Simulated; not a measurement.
**VClO: equation of state with LDA**

The system is VClO.

```
V Cl O
1.0
     3.30000    0.00000    0.00000
     0.00000    3.78000    0.00000
     0.00000    0.00000    7.91000
V Cl O
2 2 2
Direct
  0.50000 0.00000 0.88520
  0.00000 0.50000 0.11480
  0.00000 0.00000 0.67210
  0.50000 0.50000 0.32790
  0.00000 0.00000 0.04580
  0.50000 0.50000 0.95420
```

| Quantity | Value |
| --- | --- |
| Program | unnamed code |
| Task | equation of state |
| Functional | LDA |
| Potentials or basis | built-in PAW |
| Cutoff | 420 eV |
| Density cutoff | 1680 eV |
| k mesh | 7 × 6 × 3 |
| Occupations | fermi-dirac, width 0.05 eV |
| Spin | collinear spin, ferromagnetic start |
| Starting moments | [2.0, 2.0, 0.0, 0.0, 0.0, 0.0] μB |

```yaml
Equilibrium_volume: "15.51 Å³/atom (rough: see the caveat)"
Bulk_modulus_at_fixed_shape_and_positions: 131 GPa (rough)
```

Energy against volume, from the lowest point:
```
volume (Å³/atom)  energy (meV/atom)
          15.458               0.00
          15.787               1.87
          16.116               8.93
          16.445              20.64
          16.774              36.40
          17.103              55.89
          17.432              78.59
```

All runs of the series together: 62 s on 2 threads of Arm Neoverse V2, on a shared host.

Caveat: the minimum lies near or beyond the end of the volumes run; the cell was scaled at fixed shape and fractional positions, which overstates the stiffness of a crystal with free parameters, most of all of layers and chains.
